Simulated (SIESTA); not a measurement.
## MoPt under changes of volume

One of the cells (15.605 Å³/atom); the others are scaled copies at fixed shape and fractional positions:

```
Pt Mo
1.0
     2.82147    0.00000    0.00000
    -1.41074    2.44347    0.00000
     0.00000    0.00000    4.52709
Pt Mo
1 1
Cartesian
  0.0000 1.6290 2.2635
  1.4107 0.8145 0.0000
```

The cell comes from a database or a generator and needn't be the stable form of this composition.

```yaml
Program: SIESTA 5.4.2
Functional: LDA
Potentials_or_basis: PseudoDojo 0.4 standard (LDA files)
Basis: DZP (energy shift 0.003 Ry; two zetas on semicore shells)
Grid_cutoff: 800 Ry
Energy_shift: 0.003 Ry
k_mesh: 11 × 11 × 6
Occupations: fermi-dirac, width 0.05 eV
Spin: no spin polarisation
```

```tsv
volume (Å³/atom)	energy over the lowest point (meV/atom)	pressure (GPa)
14.669	2.84	5.0
14.981	0.00	-1.9
15.293	9.80	-8.0
15.605	30.78	-13.3
15.917	61.56	-18.1
16.230	100.95	-22.2
16.542	?	?
```

Question: What does the run at 16.542 Å³/atom give?

Answer: Energy over the lowest point 147.93 meV/atom; pressure -25.8 GPa.

Worked out: A Birch-Murnaghan fit of order 3 (a polynomial in V^(-2/3)) to the other rows has its minimum at 14.89 Å³/atom with B0 = V·E''(V) = 323 GPa and B' = 5.3 at fixed shape and positions, which overstates the stiffness. It gives 147.74 meV/atom at 16.542 Å³/atom, against the run's 147.93, and -dE/dV = -25.8 GPa, against -25.8.

Energies are extrapolated to zero smearing.

Caveats: short orbitals over semicore shells can move pressures by several GPa; the basis of atomic orbitals isn't converged, which shifts pressures, moduli and gaps.

Cost: 7 timed runs behind this (LDA single point; inputs of 2 atoms) needed 93 s to 1.8 min of wall time each (median 99 s), on one thread of Arm Neoverse V1. Launch command of the longest: `siesta MoPt.fdf > MoPt.out 2>&1`. The hosts were shared with other jobs, which can slow a run.
